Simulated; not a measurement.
A crystal relaxed with r2SCAN in a plane-wave code has space group P-4m2 (No. 115) and a = 3.957 Å, c = 5.701 Å.

```csv
atom,site,x,y,z
Xx,1d,0.0000,0.0000,0.5000
Cd,1b,0.5000,0.5000,0.0000
S,2g,0.5000,0.0000,0.2760
```

The r2SCAN gap is direct at Γ: 1.93 eV. HSE06 gives a direct gap of 2.55 eV at Γ. Meshes: r2SCAN 6×6×4, HSE06 4×4×4. r2SCAN's ε∞ is 5.5 along x and y, 5.6 along z.

**Question.** Which element is Xx?
A. Zn
B. Hg
C. Mg

**Answer.** A. Xx is Zn: ZnCdS2 (P-4m2) from a database of computed structures. Zn is surrounded by 4 S at 2.35 Å; Cd is surrounded by 4 S at 2.53 Å; S is surrounded by 2 Zn at 2.35 Å and 2 Cd at 2.53 Å.

The values are computed, spin-unpolarised, and not measurements.

The runs are scalar-relativistic, without spin-orbit coupling.

The meshes of the hybrids are coarse, so their gaps aren't converged to the digits shown.

Time and hardware: 8 timed runs behind this (inputs of 4 atoms) took 9.2 s to 5.3 min of wall time each (median 47 s), on 2 threads of Arm Neoverse N1. The hosts were shared with other jobs. The program was a development build.
